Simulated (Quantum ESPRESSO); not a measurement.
# Nb3Si (Pm-3m) in Quantum ESPRESSO: a series of runs

One crystal, Nb3Si, is run at these levels: PBEsol; tasks: single point, equation of state.

Everything below comes from runs of Quantum ESPRESSO 7.5. Logs are shortened: lines on timing, memory, paths and dates and some standing lists are left out, and cuts for length are marked.

### Step 1. The crystal as given

Symmetry: Pm-3m, No. 221, cubic system. Conventional cell: a = 4.220 Å, b = 4.220 Å, c = 4.220 Å, α = 90.00°, β = 90.00°, γ = 90.00°. Around Nb (site symmetry 4/mmm) lie 8 Nb at 2.98 Å and 4 Si at 2.98 Å. Si (site symmetry m-3m) has 12 Nb at 2.98 Å as nearest neighbours.

### Step 2. Single point, PBEsol, 17.66 Å³/atom

pw.in

```
&CONTROL
  calculation = 'scf'
  prefix = 'pwscf'
  outdir = './tmp'
  pseudo_dir = './pseudo'
  tstress = .true.
  disk_io = 'nowf'
/
&SYSTEM
  ibrav = 0
  nat = 4
  ntyp = 2
  ecutwfc = 45
  ecutrho = 360
  nbnd = 30
  occupations = 'smearing'
  smearing = 'fd'
  degauss = 0.00367493
/
&ELECTRONS
  conv_thr = 8d-10
  electron_maxstep = 120
  mixing_beta = 0.5
/
ATOMIC_SPECIES
Nb    92.9064 nb_pbesol_v1.uspp.F.UPF
Si    28.0850 si_pbesol_v1.uspp.F.UPF
CELL_PARAMETERS angstrom
   4.1338533788    0.0000000000    0.0000000000
   0.0000000000    4.1338533788    0.0000000000
   0.0000000000    0.0000000000    4.1338533788
ATOMIC_POSITIONS crystal
Nb     0.5000000000    0.5000000000    0.0000000000
Nb     0.5000000000    0.0000000000    0.5000000000
Nb     0.0000000000    0.5000000000    0.5000000000
Si     0.0000000000    0.0000000000    0.0000000000
K_POINTS automatic
6 6 6 0 0 0
```

Potentials or basis: GBRV 1.5 PBEsol.

On the command line:

```console
OMP_NUM_THREADS=1 mpirun -n 2 pw.x -nk 2 -in pw.in > pw.out
```

pw.out:

```text
This program is part of the open-source Quantum ESPRESSO suite
     for quantum simulation of materials; please cite
         "P. Giannozzi et al., J. Phys.:Condens. Matter 21 395502 (2009);
         "P. Giannozzi et al., J. Phys.:Condens. Matter 29 465901 (2017);
         "P. Giannozzi et al., J. Chem. Phys. 152 154105 (2020);
     in publications or presentations arising from this work. More details at

     Message from routine setup:
     using ibrav=0 with symmetry is DISCOURAGED, use correct ibrav instead

     K-points division:     npool     =       2
     Subspace diagonalization in iterative solution of the eigenvalue problem:
     a serial algorithm will be used

     G-vector sticks info
     --------------------
     sticks:   dense  smooth     PW     G-vecs:    dense   smooth      PW
     Sum        1749     877    261                54963    19549    3239

     Using Slab Decomposition

     bravais-lattice index     =            0
     lattice parameter (alat)  =       7.8119  a.u.
     unit-cell volume          =     476.7183 (a.u.)^3
     number of atoms/cell      =            4
     number of atomic types    =            2
     number of electrons       =        43.00
     number of Kohn-Sham states=           30
     kinetic-energy cutoff     =      45.0000  Ry
     charge density cutoff     =     360.0000  Ry
     scf convergence threshold =      8.0E-10
     mixing beta               =       0.5000
     number of iterations used =            8  plain     mixing
     Exchange-correlation= SLA  PW   PSX  PSC
                           (   1   4  10   8   0   0   0)

     celldm(1)=   7.811851  celldm(2)=   0.000000  celldm(3)=   0.000000
     celldm(4)=   0.000000  celldm(5)=   0.000000  celldm(6)=   0.000000

     crystal axes: (cart. coord. in units of alat)
               a(1) = (   1.000000   0.000000   0.000000 )
               a(2) = (   0.000000   1.000000   0.000000 )
               a(3) = (   0.000000   0.000000   1.000000 )

     reciprocal axes: (cart. coord. in units 2 pi/alat)
               b(1) = (  1.000000  0.000000  0.000000 )
               b(2) = (  0.000000  1.000000  0.000000 )
               b(3) = (  0.000000  0.000000  1.000000 )

     PseudoPot. # 1 for Nb read from file:
     nb_pbesol_v1.uspp.F.UPF
     Pseudo is Ultrasoft + core correction, Zval = 13.0
     Generated by new atomic code, or converted to UPF format
     Using radial grid of  887 points,  6 beta functions with:
                l(1) =   0
                l(2) =   0
                l(3) =   1
                l(4) =   1
                l(5) =   2
                l(6) =   2
     Q(r) pseudized with  6 coefficients,  rinner =    1.000   1.000   1.000
                                                       1.000   1.000

     PseudoPot. # 2 for Si read from file:
     si_pbesol_v1.uspp.F.UPF
     Pseudo is Ultrasoft + core correction, Zval =  4.0
     Generated by new atomic code, or converted to UPF format
     Using radial grid of  899 points,  6 beta functions with:
                l(1) =   0
                l(2) =   0
                l(3) =   1
                l(4) =   1
                l(5) =   2
                l(6) =   2
     Q(r) pseudized with  8 coefficients,  rinner =    0.900   0.900   0.900
                                                       0.900   0.900

     atomic species   valence    mass     pseudopotential
     Nb               13.00    92.90640     Nb( 1.00)
     Si                4.00    28.08500     Si( 1.00)

     48 Sym. Ops., with inversion, found

   Cartesian axes

     site n.     atom                  positions (alat units)
         1        Nb     tau(   1) = (   0.5000000   0.5000000   0.0000000  )
         2        Nb     tau(   2) = (   0.5000000   0.0000000   0.5000000  )
         3        Nb     tau(   3) = (   0.0000000   0.5000000   0.5000000  )
         4        Si     tau(   4) = (   0.0000000   0.0000000   0.0000000  )

     number of k points=    20  Fermi-Dirac smearing, width (Ry)=  0.0037
                       cart. coord. in units 2pi/alat
        k(    1) = (   0.0000000   0.0000000   0.0000000), wk =   0.0092593
        k(    2) = (   0.0000000   0.0000000   0.1666667), wk =   0.0555556
        k(    3) = (   0.0000000   0.0000000   0.3333333), wk =   0.0555556
        k(    4) = (   0.0000000   0.0000000  -0.5000000), wk =   0.0277778
        k(    5) = (   0.0000000   0.1666667   0.1666667), wk =   0.1111111
        k(    6) = (   0.0000000   0.1666667   0.3333333), wk =   0.2222222
[... 12 lines left out ...]
        k(   19) = (   0.3333333  -0.5000000  -0.5000000), wk =   0.0555556
        k(   20) = (  -0.5000000  -0.5000000  -0.5000000), wk =   0.0092593

     Dense  grid:    54963 G-vectors     FFT dimensions: (  48,  48,  48)

     Smooth grid:    19549 G-vectors     FFT dimensions: (  36,  36,  36)

     Initial potential from superposition of free atoms

     starting charge      42.9919, renormalised to      43.0000
     Starting wfcs are   43 randomized atomic wfcs

     Self-consistent Calculation

     iteration #  1     ecut=    45.00 Ry     beta= 0.50
     Davidson diagonalization with overlap
     ethr =  1.00E-02,  avg # of iterations =  2.1

     Threshold (ethr) on eigenvalues was too large:
     Diagonalizing with lowered threshold

     Davidson diagonalization with overlap
     ethr =  8.49E-04,  avg # of iterations =  1.4

     total energy              =    -363.32630863 Ry
     estimated scf accuracy    <       0.38977187 Ry

     iteration #  2     ecut=    45.00 Ry     beta= 0.50
     Davidson diagonalization with overlap
     ethr =  9.06E-04,  avg # of iterations =  2.4

     total energy              =    -363.39054469 Ry
     estimated scf accuracy    <       0.06579067 Ry

     iteration #  3     ecut=    45.00 Ry     beta= 0.50
     Davidson diagonalization with overlap
     ethr =  1.53E-04,  avg # of iterations =  2.0

     total energy              =    -363.40496422 Ry
     estimated scf accuracy    <       0.00881092 Ry

     iteration #  4     ecut=    45.00 Ry     beta= 0.50
     Davidson diagonalization with overlap
     ethr =  2.05E-05,  avg # of iterations =  2.8

     total energy              =    -363.40584438 Ry
     estimated scf accuracy    <       0.00080041 Ry

[... 49 lines left out ...]

   -38.7497 -38.5321 -38.5172 -15.1906 -15.1906 -15.1730 -14.6755 -14.6755
   -14.6681 -14.3342 -14.2885 -14.2885   6.7542  11.4535  12.4513  13.1715
    13.1943  13.1943  13.3151  15.3273  15.3273  15.3903  17.0290  17.9874
    17.9874  19.0361  19.5346  20.3083  20.4216  20.5681

          k = 0.0000 0.0000 0.3333 (  2445 PWs)   bands (ev):

   -38.7122 -38.5699 -38.5168 -15.1033 -15.1033 -15.0252 -14.7190 -14.7190
   -14.6804 -14.5187 -14.3402 -14.3402   7.4098  11.1984  12.3232  13.1227
    13.1227  13.6386  14.0216  15.4730  15.4730  15.7031  16.3910  17.8737
    18.1700  18.1700  18.8615  19.7474  19.8200  20.3419

          k = 0.0000 0.0000-0.5000 (  2416 PWs)   bands (ev):

   -38.6822 -38.6001 -38.5166 -15.0435 -15.0435 -14.8742 -14.7577 -14.7577
   -14.6879 -14.6865 -14.3650 -14.3650   7.8992  10.5174  12.7814  13.0528
    13.0528  13.8575  14.6654  15.8577  15.8577  16.0268  16.1278  17.1274
    17.4959  17.4959  18.0053  19.0435  19.7636  21.3589

          k = 0.0000 0.1667 0.1667 (  2432 PWs)   bands (ev):

   -38.7359 -38.5380 -38.5249 -15.2128 -15.1544 -15.0769 -14.7438 -14.6854
   -14.6194 -14.4343 -14.3187 -14.2659   6.9900  11.6779  12.5350  12.7607
    13.0349  13.3482  13.6683  14.9761  15.1726  15.7881  17.5877  17.7902
    17.9389  18.6446  19.3289  19.6185  20.4676  20.6295

          k = 0.0000 0.1667 0.3333 (  2434 PWs)   bands (ev):

   -38.7003 -38.5707 -38.5275 -15.1571 -15.0645 -14.9517 -14.8319 -14.7208
   -14.6021 -14.5590 -14.3809 -14.2982   7.5840  11.3810  12.4646  12.8481
    12.9303  14.0014  14.0057  15.0199  15.5459  15.8731  16.9511  17.3206
    18.0962  18.3797  18.8083  19.0959  20.3154  20.3625

          k = 0.0000 0.1667-0.5000 (  2424 PWs)   bands (ev):

   -38.6710 -38.5998 -38.5276 -15.0604 -15.0009 -14.9994 -14.7772 -14.7571
   -14.7117 -14.5415 -14.4120 -14.3330   8.0070  10.7806  12.6926  12.8812
    13.0525  14.0373  14.7355  15.2774  15.8736  15.9579  16.4742  16.5506
    17.8918  18.0914  18.3608  19.2354  19.5020  20.4692

          k = 0.0000 0.3333 0.3333 (  2434 PWs)   bands (ev):

   -38.6689 -38.5787 -38.5502 -15.1777 -14.9929 -14.9644 -14.8445 -14.7319
   -14.6831 -14.4772 -14.4600 -14.2683   7.9939  11.6193  12.0447  12.6851
    13.3006  14.2458  14.5253  14.9177  15.1353  16.3872  16.9067  17.2403
    17.7391  18.1645  18.2182  18.8071  19.5194  20.6382

          k = 0.0000 0.3333-0.5000 (  2428 PWs)   bands (ev):

   -38.6406 -38.5992 -38.5577 -15.1430 -15.0896 -14.8841 -14.7780 -14.7559
   -14.7557 -14.5373 -14.3967 -14.2766   8.2488  11.3946  12.0609  12.5794
    13.7637  14.4735  14.6580  14.7839  15.9077  15.9227  16.5551  16.8369
    17.7393  17.8949  18.3826  18.4568  19.0939  20.4654

          k = 0.0000-0.5000-0.5000 (  2464 PWs)   bands (ev):

   -38.5992 -38.5990 -38.5990 -15.1974 -15.1022 -14.7774 -14.7774 -14.7551
   -14.7551 -14.6708 -14.3426 -14.2511   8.3878  11.7632  11.7632  12.4446
    14.4171  14.5444  14.5444  14.7558  15.9279  15.9279  16.8157  17.1890
    17.1890  17.2511  17.6754  18.4702  18.6470  21.4161

          k = 0.1667 0.1667 0.1667 (  2448 PWs)   bands (ev):

   -38.7231 -38.5378 -38.5378 -15.2530 -15.0545 -15.0545 -14.7344 -14.7344
   -14.5836 -14.5542 -14.2826 -14.2826   7.2009  11.7521  12.5998  12.7794
    12.7794  13.6982  13.6982  14.6639  15.7041  15.7041  17.5669  17.7824
    17.7824  18.6806  18.6806  19.1075  20.3854  20.3854

          k = 0.1667 0.1667 0.3333 (  2432 PWs)   bands (ev):

   -38.6896 -38.5713 -38.5373 -15.2263 -14.9974 -14.9737 -14.8112 -14.7534
   -14.6451 -14.5396 -14.3217 -14.3097   7.7152  11.4130  12.3337  12.9068
    13.1721  14.0374  14.1234  14.9675  15.5828  15.6811  17.0982  17.5092
    17.7403  18.3802  18.4683  18.7393  20.2106  20.5979

          k = 0.1667 0.1667-0.5000 (  2428 PWs)   bands (ev):

   -38.6613 -38.5995 -38.5371 -15.1613 -15.0217 -14.9483 -14.8647 -14.7910
   -14.5859 -14.5180 -14.3628 -14.3461   8.0561  11.0160  12.2127  13.2299
    13.2316  14.3143  14.9192  14.9836  15.2250  15.5114  16.9183  17.2034
    17.8468  17.8776  18.6850  18.7580  19.6847  20.4343

          k = 0.1667 0.3333 0.3333 (  2424 PWs)   bands (ev):

   -38.6610 -38.5785 -38.5577 -15.2571 -15.0651 -14.9614 -14.8871 -14.7172
   -14.6192 -14.4539 -14.3685 -14.2721   7.9958  11.4249  12.2752  13.0238
    13.4027  14.0763  14.5733  14.9670  15.2990  15.7138  17.3956  17.4134
    17.6238  17.7862  18.1457  18.5678  20.0102  20.5178

          k = 0.1667 0.3333-0.5000 (  2430 PWs)   bands (ev):

   -38.6348 -38.5990 -38.5631 -15.2302 -15.1419 -14.9780 -14.9205 -14.6919
   -14.5558 -14.4198 -14.3959 -14.2796   8.1455  11.5866  11.9532  13.0768
    13.6623  14.2896  14.5407  15.0343  15.4774  15.6285  17.0971  17.1301
    17.6732  17.8041  18.1661  18.5688  19.7246  20.1956

          k = 0.1667-0.5000-0.5000 (  2432 PWs)   bands (ev):

   -38.5989 -38.5987 -38.5987 -15.2477 -15.1957 -14.9789 -14.9789 -14.5535
   -14.5535 -14.5193 -14.3422 -14.2506   8.1846  11.9707  11.9707  12.8098
    13.6493  14.3448  14.3448  15.4785  15.7865  15.7865  16.6363  17.2587
    17.5170  17.5170  17.7924  18.5104  19.2976  20.4116

          k = 0.3333 0.3333 0.3333 (  2419 PWs)   bands (ev):

   -38.6400 -38.5780 -38.5780 -15.3509 -15.0795 -15.0795 -15.0566 -14.5215
   -14.5215 -14.4233 -14.2863 -14.2863   7.9694  11.5164  12.8653  12.8653
    13.6452  14.0915  14.0915  15.4700  15.4700  15.6030  16.6976  17.5488
    17.5488  17.8527  18.3403  18.3403  20.1765  20.1766

          k = 0.3333 0.3333-0.5000 (  2416 PWs)   bands (ev):

   -38.6191 -38.5984 -38.5777 -15.3767 -15.1477 -15.1238 -15.0730 -14.4995
   -14.4100 -14.3865 -14.3025 -14.2871   7.9424  12.0494  12.1735  13.4731
    13.6142  13.8147  14.0752  15.5692  15.5952  15.9423  16.3754  17.3419
    17.5665  18.1386  18.1499  18.4075  19.6934  20.1532

          k = 0.3333-0.5000-0.5000 (  2408 PWs)   bands (ev):

   -38.5982 -38.5981 -38.5981 -15.4299 -15.1925 -15.1341 -15.1341 -14.3981
   -14.3981 -14.3416 -14.3254 -14.2496   7.8440  12.4466  12.4466  12.9661
    13.5217  14.0036  14.0036  15.7518  15.7518  16.0006  16.3965  17.4596
    17.4596  17.8225  18.0354  18.2624  19.3829  20.4032

          k =-0.5000-0.5000-0.5000 (  2440 PWs)   bands (ev):

   -38.5979 -38.5979 -38.5979 -15.5004 -15.1910 -15.1910 -15.1910 -14.3412
   -14.3412 -14.3412 -14.2492 -14.2492   7.6964  12.7178  12.7178  12.7178
    13.8903  13.8903  13.8903  15.7728  15.7728  15.7728  17.1378  17.1378
    17.1378  17.6906  18.1487  18.1487  18.9511  20.8943

     the Fermi energy is    15.8396 ev

!    total energy              =    -363.40592701 Ry
     estimated scf accuracy    <          9.6E-11 Ry
     smearing contrib. (-TS)   =      -0.00309123 Ry
     internal energy E=F+TS    =    -363.40283578 Ry

     The total energy is F=E-TS. E is the sum of the following terms:
     one-electron contribution =     -72.00068829 Ry
     hartree contribution      =      56.57272466 Ry
     xc contribution           =     -59.14061099 Ry
     ewald contribution        =    -288.83426117 Ry

     convergence has been achieved in  10 iterations

     Computing stress (Cartesian axis) and pressure

          total   stress  (Ry/bohr**3)                   (kbar)     P=     -129.66
  -0.00088143   0.00000000   0.00000000         -129.66        0.00        0.00
   0.00000000  -0.00088143   0.00000000            0.00     -129.66        0.00
   0.00000000   0.00000000  -0.00088143            0.00        0.00     -129.66

=------------------------------------------------------------------------------=
   JOB DONE.
=------------------------------------------------------------------------------=
```

Run time: 21 s. Hardware: 2 MPI ranks of Arm Neoverse V1, shared host; peak memory 0.32 GiB.

Results:

```
Free energy            : -4944.3895 eV
Pressure               : -13.0 GPa
Band gap on the k mesh : none (metal or under the smearing width)
```

### Step 3. Single point, PBEsol, 18.04 Å³/atom

Edit pw.in of step 2 so:

```diff
@@ -28,5 +28,5 @@
 CELL_PARAMETERS angstrom
-   4.1338533788    0.0000000000    0.0000000000
-   0.0000000000    4.1338533788    0.0000000000
-   0.0000000000    0.0000000000    4.1338533788
+   4.1629659815    0.0000000000    0.0000000000
+   0.0000000000    4.1629659815    0.0000000000
+   0.0000000000    0.0000000000    4.1629659815
 ATOMIC_POSITIONS crystal
```

Potentials or basis: GBRV 1.5 PBEsol.

On the command line:

```console
OMP_NUM_THREADS=1 mpirun -n 2 pw.x -nk 2 -in pw.in > pw.out
```

It took 19 s on 2 MPI ranks of Arm Neoverse V1, shared host; peak memory 0.32 GiB.

It converged, with:

```
Free energy            : -4944.2570 eV
Pressure               : -15.7 GPa
Band gap on the k mesh : none (metal or under the smearing width)
```

### Step 4. Single point, PBEsol, 18.41 Å³/atom

Edit pw.in of step 3 so:

```diff
@@ -28,5 +28,5 @@
 CELL_PARAMETERS angstrom
-   4.1629659815    0.0000000000    0.0000000000
-   0.0000000000    4.1629659815    0.0000000000
-   0.0000000000    0.0000000000    4.1629659815
+   4.1916769990    0.0000000000    0.0000000000
+   0.0000000000    4.1916769990    0.0000000000
+   0.0000000000    0.0000000000    4.1916769990
 ATOMIC_POSITIONS crystal
```

On the command line:

```console
OMP_NUM_THREADS=1 mpirun -n 2 pw.x -nk 2 -in pw.in > pw.out
```

Wall time 20 s (2 MPI ranks of Arm Neoverse V1, shared host); peak memory 0.34 GiB.

Results (log left out):

| Item | Value |
| --- | --- |
| Free energy | -4944.1000 eV |
| Pressure | -18.2 GPa |
| Band gap on the k mesh | none (metal or under the smearing width) |

### Step 5. Single point, PBEsol, 18.79 Å³/atom

Edit pw.in of step 4 so:

```diff
@@ -28,5 +28,5 @@
 CELL_PARAMETERS angstrom
-   4.1916769990    0.0000000000    0.0000000000
-   0.0000000000    4.1916769990    0.0000000000
-   0.0000000000    0.0000000000    4.1916769990
+   4.2200000000    0.0000000000    0.0000000000
+   0.0000000000    4.2200000000    0.0000000000
+   0.0000000000    0.0000000000    4.2200000000
 ATOMIC_POSITIONS crystal
```

On the command line:

```console
OMP_NUM_THREADS=1 mpirun -n 2 pw.x -nk 2 -in pw.in > pw.out
```

It took 18 s on 2 MPI ranks of Arm Neoverse V1, shared host; peak memory 0.34 GiB.

The run converged. Its results:

```
Free energy            : -4943.9213 eV
Pressure               : -20.3 GPa
Band gap on the k mesh : none (metal or under the smearing width)
```

### Step 6. Single point, PBEsol, 19.16 Å³/atom

Edit pw.in of step 5 so:

```diff
@@ -28,5 +28,5 @@
 CELL_PARAMETERS angstrom
-   4.2200000000    0.0000000000    0.0000000000
-   0.0000000000    4.2200000000    0.0000000000
-   0.0000000000    0.0000000000    4.2200000000
+   4.2479478343    0.0000000000    0.0000000000
+   0.0000000000    4.2479478343    0.0000000000
+   0.0000000000    0.0000000000    4.2479478343
 ATOMIC_POSITIONS crystal
```

Potentials or basis: GBRV 1.5 PBEsol.

On the command line:

```console
OMP_NUM_THREADS=1 mpirun -n 2 pw.x -nk 2 -in pw.in > pw.out
```

It took 20 s on 2 MPI ranks of Arm Neoverse V1, shared host; peak memory 0.34 GiB.

It converged, with:

```yaml
Free_energy: -4943.7233 eV
Pressure: -22.3 GPa
Band_gap_on_the_k_mesh: none (metal or under the smearing width)
```

### Step 7. Single point, PBEsol, 19.54 Å³/atom

Edit pw.in of step 6 so:

```diff
@@ -28,5 +28,5 @@
 CELL_PARAMETERS angstrom
-   4.2479478343    0.0000000000    0.0000000000
-   0.0000000000    4.2479478343    0.0000000000
-   0.0000000000    0.0000000000    4.2479478343
+   4.2755326841    0.0000000000    0.0000000000
+   0.0000000000    4.2755326841    0.0000000000
+   0.0000000000    0.0000000000    4.2755326841
 ATOMIC_POSITIONS crystal
```

On the command line:

```console
OMP_NUM_THREADS=1 mpirun -n 2 pw.x -nk 2 -in pw.in > pw.out
```

Run time: 21 s. Hardware: 2 MPI ranks of Arm Neoverse V1, shared host; peak memory 0.34 GiB.

The run converged. Its results:

* Free energy: -4943.5085 eV
* Pressure: -24.0 GPa
* Band gap on the k mesh: none (metal or under the smearing width)

### Step 8. Single point, PBEsol, 19.92 Å³/atom

Edit pw.in of step 7 so:

```diff
@@ -28,5 +28,5 @@
 CELL_PARAMETERS angstrom
-   4.2755326841    0.0000000000    0.0000000000
-   0.0000000000    4.2755326841    0.0000000000
-   0.0000000000    0.0000000000    4.2755326841
+   4.3027661106    0.0000000000    0.0000000000
+   0.0000000000    4.3027661106    0.0000000000
+   0.0000000000    0.0000000000    4.3027661106
 ATOMIC_POSITIONS crystal
```

On the command line:

```console
OMP_NUM_THREADS=1 mpirun -n 2 pw.x -nk 2 -in pw.in > pw.out
```

It took 21 s on 2 MPI ranks of Arm Neoverse V1, shared host; peak memory 0.36 GiB.

The run converged. Its results:

| Quantity | Value |
| --- | --- |
| Free energy | -4943.2784 eV |
| Pressure | -25.5 GPa |
| Band gap on the k mesh | none (metal or under the smearing width) |

### Step 9. Equation of state, PBEsol

Potentials or basis: GBRV 1.5 PBEsol.

No new run: the results of the series are fitted here.

Results:

| Quantity | Value |
| --- | --- |
| Equilibrium volume | 16.35 Å³/atom (rough: see the caveat) |
| Bulk modulus | 194 GPa (rough) |

Energy against volume, from the lowest point:
```tsv
volume (Å³/atom)	energy (meV/atom)
17.661	0.00
18.036	33.14
18.412	72.38
18.788	117.07
19.164	166.55
19.539	220.26
19.915	277.78
```

Caveat: the minimum lies near or beyond the end of the volumes run.
